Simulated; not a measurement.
The cell is the one relaxed in the Materials Project (mp-869), not relaxed further here; entries there can be hypothetical.

An input for TaAl₃: DFT, r2SCAN, all-electron PAW with datasets made for the crystal, scalar-relativistic.

Command: `dft run input.yaml --threads 1 --pin off --max-ram 4096MiB --backend cpu --events-out ev --progress --plain --runs-dir out` The run took about 160 s on 1 thread of a shared machine.

```yaml
crystal:
  lattice:
    - [-1.9171008594, 1.9171008594, 4.251296013]
    - [1.9171008594, -1.9171008594, 4.251296013]
    - [1.9171008594, 1.9171008594, -4.251296013]
  atoms:
    - { symbol: Ta, position: [0.0, 0.0, 0.0] }
    - { symbol: Al, position: [0.5, 0.5, 0.0] }
    - { symbol: Al, position: [0.75, 0.25, 0.5] }
    - { symbol: Al, position: [0.25, 0.75, 0.5] }
kpoints:
  mp_grid: { grid: [12, 12, 12] }
  band_path:
    path:
      - [0.0, 0.0, 0.0]
      - [0.0, 0.0, 0.5]
      - [0.25, 0.25, 0.25]
      - [0.0, 0.5, 0.0]
      - [0.0, 0.0, 0.0]
      - [0.5, 0.5, -0.5]
      - [0.3008378577, 0.6991621423, -0.3008378577]
      - [-0.3008378577, 0.3008378577, 0.3008378577]
      - [0.0, 0.0, 0.0]
    npoints: 8
scf:
  occupations: { method: fermi_dirac, width: 0.08 }
hamiltonian:
  xc: r2scan
  pseudopotentials: { kind: all_electron, datasets: crystal }
output:
  forces: true
  stress: true
  eigenvalues: true
  efg: { contact_densities: true }
```

Set-up and iterations as logged by the program (the results part is left out, to be predicted):

```
hamiltonian.pseudopotentials.datasets: crystal makes datasets for this crystal and solves the spheres of its atoms anew in each pass: cutoff 420.0 eV, the density's 2940.0 eV; for an error of 0.50 meV an atom under PBE, 2.0 meV for the cell; an energy difference from a run of another recipe may be off by several times the error for the cell, under r2SCAN by more, where some 0.1 meV an atom stays at smaller errors; Al in spheres of 1.334 Å, 3 of its electrons in bands; Ta in spheres of 1.376 Å, 27 of its electrons in bands
Engine: dft
Pseudopotentials: kind: all_electron
Pseudopotential: Ta, paw, valence charge 27, recommended cutoff 420 eV (normal), Koelling and Harmon's equation, gaussian nucleus
Pseudopotential: Al, paw, valence charge 3, recommended cutoff 420 eV (normal), Koelling and Harmon's equation, gaussian nucleus
Functional definition: r2SCAN
  parameter k0 = 0.174
  parameter k1 = 0.065
  parameter a1 = 4.9479
  exchange = r2scan_x(k0 = k0, k1 = k1, a1 = a1)
  correlation = r2scan_c
Crystal: 4 atoms, lattice volume = 62.499 Å³
Basis set: ecut = 420 eV, 1219 PW (Γ), exchange–correlation on 135×135×135 points (27 copies of the dense FFT grid, shifted against one another)
Bands: 22, of which v1, the nominal top of the filled ones, is band 18 counted from 1 (17 counted from 0)
Symmetry: 16 space group operations
Space group: I4/mmm (ITA 139), of the structure as read, at distance tolerance 4.0e-5 Å
k-points: 163 of 1728
Non-local potential: Ta, projectors of the file, l = 0: 2, l = 1: 2, l = 2: 1, l = 3: 2
Non-local potential: Al, projectors of the file, l = 0: 1, l = 1: 1
PAW form: soft (Blöchl's): semilocal exchange-correlation on the pseudo side does not see the compensation charge
PAW one-centre angular grid: Ta, 974 points (default); XC on its mesh's 1823 points in the sphere
PAW one-centre angular grid: Al, 302 points (default); XC on its mesh's 1993 points in the sphere
Initial density: superposition of atomic densities (neutral atoms: chi_scale 0, normalization atom)
Initial wavefunctions: pseudopotential atomic-orbital guess
Functional: x = r2scan, c = r2scan; τ floored in thin density (d = 2e-4 eV/Å³)
iter 1 solved again at ethr=6.52e-3 eV; its pass at ethr=1.00e-1 eV (dr2=2.35e0 eV) is discarded
SCF iter   1: F=—  HF=-444449.009801 eV  |F-HF|=—  |Δ(HF+E_count)|=         —  Δρ=5.13e-2  dr2=2.47e0  dr2_τ=4.18e-2  ethr=6.52e-3  ⟨swp⟩=3.1  Hψ=18912  notcnv=0
SCF iter   2: F=—  HF=-444448.711443 eV  |F-HF|=—  |Δ(HF+E_count)|=   2.98e-1  Δρ=3.12e-2  dr2=7.75e-1  dr2_τ=4.22e-3  ethr=6.52e-3  ⟨swp⟩=3.0  Hψ=7504  notcnv=0  defer=3
SCF iter   3: F=—  HF=-444448.721063 eV  |F-HF|=—  |Δ(HF+E_count)|=   9.62e-3  Δρ=9.32e-3  dr2=7.93e-2  dr2_τ=6.95e-4  ethr=2.15e-3  ⟨swp⟩=3.6  Hψ=9373  notcnv=0  defer=3
SCF iter   4: F=—  HF=-444448.751197 eV  |F-HF|=—  |Δ(HF+E_count)|=   3.01e-2  Δρ=6.37e-3  dr2=4.52e-2  dr2_τ=1.05e-5  ethr=2.20e-4  ⟨swp⟩=3.1  Hψ=8227  notcnv=0  defer=24
iter 5 solved again at ethr=6.79e-6 eV; its pass at ethr=1.25e-4 eV (dr2=2.44e-3 eV) is discarded
SCF iter   5: F=—  HF=-444448.751066 eV  |F-HF|=—  |Δ(HF+E_count)|=   1.31e-4  Δρ=1.88e-3  dr2=2.37e-3  dr2_τ=1.65e-4  ethr=6.79e-6  ⟨swp⟩=2.5  Hψ=14751  notcnv=0  defer=21
SCF iter   6: F=—  HF=-444448.750406 eV  |F-HF|=—  |Δ(HF+E_count)|=   6.60e-4  Δρ=1.05e-3  dr2=8.67e-4  dr2_τ=3.45e-5  ethr=6.58e-6  ⟨swp⟩=3.1  Hψ=8056  notcnv=0  defer=4
SCF iter   7: F=—  HF=-444448.749875 eV  |F-HF|=—  |Δ(HF+E_count)|=   5.31e-4  Δρ=6.89e-4  dr2=3.22e-4  dr2_τ=2.38e-6  ethr=2.41e-6  ⟨swp⟩=2.8  Hψ=7823  notcnv=0  defer=4
SCF iter   8: F=—  HF=-444448.749801 eV  |F-HF|=—  |Δ(HF+E_count)|=   7.36e-5  Δρ=4.29e-4  dr2=1.24e-4  dr2_τ=5.93e-7  ethr=8.95e-7  ⟨swp⟩=2.2  Hψ=6666  notcnv=0  defer=12
SCF iter   9: F=—  HF=-444448.749740 eV  |F-HF|=—  |Δ(HF+E_count)|=   6.09e-5  Δρ=1.18e-4  dr2=9.29e-6  dr2_τ=1.44e-8  ethr=3.44e-7  ⟨swp⟩=2.3  Hψ=7561  notcnv=0  defer=7
SCF iter  10: F=—  HF=-444448.749734 eV  |F-HF|=—  |Δ(HF+E_count)|=   6.53e-6  Δρ=2.30e-5  dr2=4.01e-7  dr2_τ=5.36e-9  ethr=2.58e-8  ⟨swp⟩=3.1  Hψ=7495  notcnv=0  defer=1
SCF iter  11: F=—  HF=-444448.749734 eV  |F-HF|=—  |Δ(HF+E_count)|=   1.39e-7  Δρ=7.15e-6  dr2=5.17e-8  dr2_τ=2.37e-9  ethr=1.11e-9  ⟨swp⟩=3.6  Hψ=7977  notcnv=0
SCF iter  12: F=-444448.749734 eV  HF=-444448.749734 eV  |F-HF|=6.98e-10  |Δ(HF+E_count)|=   1.08e-8  Δρ=2.01e-6  dr2=3.31e-9  dr2_τ=3.76e-11  ethr=1.44e-10  ⟨swp⟩=3.3  Hψ=7592  notcnv=0
```

(1) What pressure will this run report?

(2) Is there a band gap?

## Answers

(1) 0.13 GPa (positive in compression).

(2) None at this level of theory (metallic, semimetallic, or a small gap that the functional closes).
